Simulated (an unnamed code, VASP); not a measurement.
BP in VASP and in the unnamed code

```
B P
1.0
    -0.11371    2.27414    2.27414
     2.27414   -0.11371    2.27414
     2.16043    2.16043    0.00000
B P
1 1
Direct
  0.00416 0.00416 0.99584
  0.74584 0.74584 0.75416
```

Change from the starting cell: engineering shear strain xz -0.1000, engineering shear strain yz +0.0000.

Alike in both runs: functional PBE; k mesh 10 × 10 × 10; occupations gaussian, width 0.05 eV; no spin polarisation.

The unnamed code relaxed the structure, and its values are those at the end. VASP's run is a single point on that final structure, the one shown.

|  | VASP | unnamed code |
| --- | --- | --- |
| version | VASP 6.6.1 | unnamed code |
| potentials or method | VASP PAW PBE potentials, release 64 (B, P) | scalar-relativistic, plane waves, PAW |
| plane-wave cutoff (eV) | 520 | 520 |
| valence electrons in the cell | 8 | 8 |

```tsv
	VASP	unnamed code	unnamed code less VASP
gap on the k mesh at the Fermi level (eV)	0.01	0.02	+0.011
least direct gap on the mesh (eV)	2.14	2.14	+0.006
pressure (GPa)	1.0	1.2	+0.21
rms of the force components (eV/Å)	0.004	0.006	+0.0020
```

The unnamed code warned: «stress_scf_threshold_loose».

A k mesh can miss the band edges.

Time and hardware:

|  | VASP | unnamed code |
| --- | --- | --- |
| wall time | not given | 22 s |
| run on | 1 core | 1 thread |
| processor | Intel Xeon Platinum 8488C (Sapphire Rapids) | AMD EPYC 7R43 (Zen 3) |
| launch command | `mpirun -np 1 vasp_std > vasp.out` | `dft run input.yaml --threads 1 --pin off --max-ram 2048MiB --backend cpu --events-out ev --progress --plain --runs-dir out` |

Each time is that of a single run on a shared host, so it is rough. The unnamed code's time covers its whole relaxation, of 4 steps. The unnamed code was a development build. These times show the scale of the cost.
